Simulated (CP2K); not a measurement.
# TlCl (Pm-3m) in CP2K: reference runs

Aim: a first look at TlCl with PBE, on the cell as given and on a disturbed one, and energy against volume gives the equilibrium volume and stiffness.

Everything below comes from runs of CP2K 2026.2. Logs are shortened: lines on timing, memory, paths and dates and some standing lists are left out, and cuts for length are marked.

### Step 1. The structure

The structure is cubic, space group Pm-3m (No. 221). The conventional cell has a = 3.834 Å, b = 3.834 Å, c = 3.834 Å, α = 90.00°, β = 90.00°, γ = 90.00°. Tl (site symmetry m-3m) has 8 Cl at 3.32 Å as nearest neighbours. Around Cl (site symmetry m-3m) lie 8 Tl at 3.32 Å.

### Step 2. Single point, PBE

tlcl_scf.inp reads:

```
&GLOBAL
  PROJECT tlcl_scf
  RUN_TYPE ENERGY_FORCE
  PRINT_LEVEL LOW
&END GLOBAL
&FORCE_EVAL
  METHOD QS
  STRESS_TENSOR ANALYTICAL
  &DFT
    BASIS_SET_FILE_NAME BASIS_MOLOPT_UZH
    POTENTIAL_FILE_NAME POTENTIAL_UZH
    &MGRID
      CUTOFF 450
      REL_CUTOFF 60
      NGRIDS 5
    &END MGRID
    &QS
      METHOD GPW
      EPS_DEFAULT 1.0E-10
    &END QS
    &KPOINTS
      SCHEME MONKHORST-PACK 7 7 7
      GAMMA_CENTERED T
      SYMMETRY T
      SYMMETRY_BACKEND SPGLIB
    &END KPOINTS
    &SCF
      SCF_GUESS ATOMIC
      EPS_SCF 1.0E-6
      MAX_SCF 100
      ADDED_MOS 10
      CHOLESKY OFF
      EPS_EIGVAL 1.0E-7
      &DIAGONALIZATION ON
        ALGORITHM STANDARD
      &END DIAGONALIZATION
      &MIXING ON
        METHOD BROYDEN_MIXING
        ALPHA 0.4
        BETA 1.5
        NBUFFER 8
      &END MIXING
      &SMEAR ON
        METHOD FERMI_DIRAC
        ELECTRONIC_TEMPERATURE [K] 580.226
      &END SMEAR
    &END SCF
    &XC
      &XC_FUNCTIONAL PBE
      &END XC_FUNCTIONAL
    &END XC
    &PRINT
      &KPOINTS ON
      &END KPOINTS
      &MULLIKEN ON
        &EACH
          QS_SCF 0
          GEO_OPT 0
          CELL_OPT 0
          MD 0
        &END EACH
        ADD_LAST NUMERIC
      &END MULLIKEN
      &MO ON
        ENERGIES T
        OCCUPATION_NUMBERS T
        &EACH
          QS_SCF 0
          GEO_OPT 0
          CELL_OPT 0
          MD 0
        &END EACH
        ADD_LAST NUMERIC
      &END MO
      &LOWDIN ON
        &EACH
          QS_SCF 0
          GEO_OPT 0
          CELL_OPT 0
          MD 0
        &END EACH
        ADD_LAST NUMERIC
      &END LOWDIN
      &HIRSHFELD ON
        SHAPE_FUNCTION DENSITY
        &EACH
          QS_SCF 0
          GEO_OPT 0
          CELL_OPT 0
          MD 0
        &END EACH
        ADD_LAST NUMERIC
      &END HIRSHFELD
    &END PRINT
  &END DFT
  &SUBSYS
    &CELL
      A 3.8340000000 0.0000000000 0.0000000000
      B 0.0000000000 3.8340000000 0.0000000000
      C 0.0000000000 0.0000000000 3.8340000000
      PERIODIC XYZ
    &END CELL
    &COORD
      Tl  0.0000000000 0.0000000000 0.0000000000
      Cl  1.9170000000 1.9170000000 1.9170000000
    &END COORD
    &KIND Tl
      BASIS_SET TZVP-MOLOPT-PBE-GTH-q13
      POTENTIAL GTH-PBE-q13
    &END KIND
    &KIND Cl
      BASIS_SET TZVP-MOLOPT-PBE-GTH-q7
      POTENTIAL GTH-PBE-q7
    &END KIND
    &PRINT
      &ATOMIC_COORDINATES ON
      &END ATOMIC_COORDINATES
      &CELL ON
      &END CELL
    &END PRINT
  &END SUBSYS
  &PRINT
    &FORCES ON
    &END FORCES
    &STRESS_TENSOR ON
    &END STRESS_TENSOR
  &END PRINT
&END FORCE_EVAL
```

Potentials or basis: POTENTIAL_UZH Tl GTH-PBE-q13, Cl GTH-PBE-q7; TZVP-MOLOPT-PBE-GTH basis.

Run with:

```sh
> OMP_NUM_THREADS=1 cp2k.psmp -i tlcl_scf.inp -o tlcl_scf.out
```

tlcl_scf.out:

```text

 CP2K| version string:                                       CP2K version 2026.2
 CP2K| Input file name                                              tlcl_scf.inp

 GLOBAL| Force Environment number                                              1
 GLOBAL| Basis set file name                                    BASIS_MOLOPT_UZH
 GLOBAL| Potential file name                                       POTENTIAL_UZH
 GLOBAL| MM Potential file name                                     MM_POTENTIAL
 GLOBAL| Coordinate file name                                      __STD_INPUT__
 GLOBAL| Method name                                                        CP2K
 GLOBAL| Project name                                                   tlcl_scf
 GLOBAL| Run type                                                   ENERGY_FORCE
 GLOBAL| FFT library                                                       FFTW3
[... 8 lines left out ...]
 GLOBAL| CPU model name                                                  UNKNOWN

 CELL| Volume [angstrom^3]:                                            56.358098
 CELL| Vector a [angstrom]:       3.834     0.000     0.000   |a| =     3.834000
 CELL| Vector b [angstrom]:       0.000     3.834     0.000   |b| =     3.834000
 CELL| Vector c [angstrom]:       0.000     0.000     3.834   |c| =     3.834000
 CELL| Angle (b,c), alpha [degree]:                                    90.000000
 CELL| Angle (a,c), beta  [degree]:                                    90.000000
 CELL| Angle (a,b), gamma [degree]:                                    90.000000
 CELL| Numerically orthorhombic:                                             YES
 CELL| Periodicity                                                           XYZ

 CELL_REF| Volume [angstrom^3]:                                        56.358098
 CELL_REF| Vector a [angstrom     3.834     0.000     0.000   |a| =     3.834000
 CELL_REF| Vector b [angstrom     0.000     3.834     0.000   |b| =     3.834000
 CELL_REF| Vector c [angstrom     0.000     0.000     3.834   |c| =     3.834000
 CELL_REF| Angle (b,c), alpha [degree]:                                90.000000
 CELL_REF| Angle (a,c), beta  [degree]:                                90.000000
 CELL_REF| Angle (a,b), gamma [degree]:                                90.000000
 CELL_REF| Numerically orthorhombic:                                         YES
 CELL_REF| Periodicity                                                       XYZ

[... 9 lines left out ...]

  Total number of            - Atomic kinds:                                   2
                             - Atoms:                                          2
                             - Shell sets:                                     2
                             - Shells:                                        17
                             - Primitive Cartesian functions:                 10
                             - Cartesian basis functions:                     58
                             - Spherical basis functions:                     51

  Maximum angular momentum of- Orbital basis functions:                        3
                             - Local part of the GTH pseudopotential:          0
                             - Non-local part of the GTH pseudopotential:      4

 MODULE QUICKSTEP: ATOMIC COORDINATES IN ANGSTROM

   Atom Kind Element         X             Y             Z       Z(eff)     Mass
      1    1 Tl   81      0.000000      0.000000      0.000000  13.0000 204.3833
      2    2 Cl   17      1.917000      1.917000      1.917000   7.0000  35.4530

 SCF PARAMETERS         Density guess:                                    ATOMIC
                        --------------------------------------------------------
                        max_scf:                                             100
[... 7 lines left out ...]
                        --------------------------------------------------------
                        level_shift [a.u.]:                             0.000000
                        added MOs                                        10    0
                        --------------------------------------------------------
                        Mixing method:                            BROYDEN_MIXING
                                                charge density mixing in g-space
                        --------------------------------------------------------
                        Smear method:                                FERMI_DIRAC
                        Electronic temperature [K]:                        580.2
                        Electronic temperature [a.u.]:                  1.84E-03
                        Accuracy threshold:                             1.00E-10
                        --------------------------------------------------------
                        No outer SCF

[... 13 lines left out ...]
 BRILLOUIN|     1           0.02332       -0.42857       -0.42857       -0.42857
 BRILLOUIN|     2           0.06997       -0.42857       -0.42857       -0.28571
 BRILLOUIN|     3           0.06997       -0.42857       -0.42857       -0.14286
 BRILLOUIN|     4           0.03499       -0.42857       -0.42857        0.00000
 BRILLOUIN|     5           0.06997       -0.42857       -0.28571       -0.28571
 BRILLOUIN|     6           0.13994       -0.42857       -0.28571       -0.14286
[... 12 lines left out ...]
 BRILLOUIN|    19           0.01749       -0.14286        0.00000        0.00000
 BRILLOUIN|    20           0.00292        0.00000        0.00000        0.00000
 *******************************************************************************

 Extrapolation method: initial_guess

 Number of electrons:                                                         20
 Number of occupied orbitals:                                                 10
 Number of molecular orbitals:                                                20

 Number of orbital functions:                                                 51
 Number of independent orbital functions:                                     51

 SCF WAVEFUNCTION OPTIMIZATION

  Step     Update method      Time    Convergence         Total energy    Change
  ------------------------------------------------------------------------------
     1 NoMix/Diag. 0.40E+00    1.8     0.30512603       -64.9093527907 -6.49E+01
     2 Broy./Diag. 0.40E+00    1.6     0.03842612       -64.4601896414  4.49E-01
     3 Broy./Diag. 0.40E+00    1.6     0.10350865       -64.8329882867 -3.73E-01
     4 Broy./Diag. 0.40E+00    1.6     0.05370453       -65.0343332159 -2.01E-01
     5 Broy./Diag. 0.40E+00    1.6     0.02300464       -64.9344421656  9.99E-02
     6 Broy./Diag. 0.40E+00    1.6     0.00538471       -64.9608111778 -2.64E-02
     7 Broy./Diag. 0.40E+00    1.6     0.00409188       -64.9435961645  1.72E-02
     8 Broy./Diag. 0.40E+00    1.6     0.00069499       -64.9537494683 -1.02E-02
     9 Broy./Diag. 0.40E+00    1.6     0.00037145       -64.9521159044  1.63E-03
    10 Broy./Diag. 0.40E+00    1.6     0.00031434       -64.9525201061 -4.04E-04
    11 Broy./Diag. 0.40E+00    1.6     0.00006448       -64.9522730680  2.47E-04
    12 Broy./Diag. 0.40E+00    1.6     0.00004796       -64.9522900755 -1.70E-05
    13 Broy./Diag. 0.40E+00    1.6     0.00000323       -64.9522711557  1.89E-05
    14 Broy./Diag. 0.40E+00    1.6     0.00000293       -64.9522764545 -5.30E-06
    15 Broy./Diag. 0.40E+00    1.6     0.00000011       -64.9522765294 -7.49E-08

  *** SCF run converged in    15 steps ***

  Electronic density on regular grids:        -19.9999999988        0.0000000012
  Core density on regular grids:               19.9999999979       -0.0000000021
  Total charge density on r-space grids:       -0.0000000009
  Total charge density g-space grids:          -0.0000000009

  Overlap energy of the core charge distribution:               0.00000000000000
  Self energy of the core charge distribution:               -120.38242157025044
  Core Hamiltonian energy:                                     33.27563739140533
  Hartree energy:                                              31.70959934197186
  Exchange-correlation energy:                                 -9.55509169256196
  Electronic entropic energy:                                  -0.00000000000007
  Fermi energy:                                                 0.15684132238932

  Total energy:                                               -64.95227652943530
  Total energy (extrapolated to T->0):                        -64.95227652943527

 MO| EIGENVALUES AND OCCUPATION NUMBERS FOR K POINT 1
 MO|
 MO|  Index      Eigenvalue [a.u.]        Eigenvalue [eV]             Occupation
 MO|      1              -0.372452             -10.134941               2.000000
 MO|      2              -0.246406              -6.705054               2.000000
 MO|      3              -0.246406              -6.705054               2.000000
 MO|      4              -0.245484              -6.679960               2.000000
 MO|      5              -0.237915              -6.473989               2.000000
 MO|      6              -0.237915              -6.473989               2.000000
[... 358 lines left out ...]
 MO|     19               0.703828              19.152134               0.000000
 MO|     20               0.754546              20.532233               0.000000
 MO| Sum:                                                              20.000000
 MO| E(Fermi):            0.156841 a.u.          4.267869 eV

 [... the levels of further k-points ...]

 !-----------------------------------------------------------------------------!
                     Mulliken Population Analysis

 #  Atom  Element  Kind  Atomic population                           Net charge
       1     Tl       1         12.515316                              0.484684
       2     Cl       2          7.484684                             -0.484684
 # Total charge                             20.000000                 -0.000000

 !-----------------------------------------------------------------------------!

 !-----------------------------------------------------------------------------!
                           Hirshfeld Charges

  #Atom  Element  Kind  Ref Charge     Population                    Net charge
      1       Tl     1      13.000         12.725                         0.275
      2       Cl     2       7.000          7.275                        -0.275

  Total Charge                                                            0.000
 !-----------------------------------------------------------------------------!

 LOWDIN POPULATION ANALYSIS

 #  Atom  Element  Kind  Atomic population                           Net charge
       1     Tl       1         13.540534                             -0.540534
       2     Cl       2          6.459466                              0.540534
 # Total charge                             20.000000                 -0.000000

 ENERGY| Total FORCE_EVAL ( QS ) energy [hartree]            -64.952275603845081

 FORCES| Atomic forces [hartree/bohr]
 FORCES|   Atom     x               y               z               |f|
 FORCES|      1  1.90106976E-09  1.90088388E-09  1.90089191E-09   3.29253942E-09
 FORCES|      2  1.25673069E-11  1.27503126E-11  1.27485165E-11   2.19779969E-11
 FORCES| Sum     1.91363707E-09  1.91363419E-09  1.91364043E-09
 FORCES| Total atomic force                                       3.31451691E-09

 STRESS| Analytical stress tensor [bar]
 STRESS|                        x                   y                   z
 STRESS|      x        1.46457754362E+04   8.00798819297E-04   8.00660728177E-04
 STRESS|      y        8.00798819297E-04   1.46457754362E+04   8.00608829678E-04
 STRESS|      z        8.00660728177E-04   8.00608829678E-04   1.46457754362E+04
 STRESS| 1/3 Trace                                             1.46457754362E+04
 STRESS| Determinant                                           3.14150034998E+12

 STRESS| Eigenvectors and eigenvalues of the analytical stress tensor [bar]
 STRESS|                        1                   2                   3
 STRESS| Eigenvalues   1.46457746354E+04   1.46457746357E+04   1.46457770376E+04
 STRESS|      x           0.707114060231     -0.408192505223      0.577380796791
 STRESS|      y          -0.707099499489     -0.408270637217      0.577343385351
 STRESS|      z          -0.000060382983      0.816513297789      0.577326624094
```

It took 30 s on 1 thread of Arm Neoverse V1, shared host; peak memory 0.32 GiB.

Results:

* Free energy: -1767.4413 eV
* Pressure: 1.5 GPa
* Band gap on the k mesh: 2.50 eV, direct
* Mulliken charges: Tl +0.48; Cl -0.48 e
* Hirshfeld charges: Tl +0.28; Cl -0.28 e

Caveat: Mulliken charges move with the basis; spin-orbit coupling is left out, which as a rule narrows the gap of such compounds by several tenths of an eV; an odd mesh through Γ misses points on the zone boundary, where band edges often lie; the basis of atomic orbitals isn't converged, which shifts pressures, moduli and gaps.

[end of part 1 of 3]
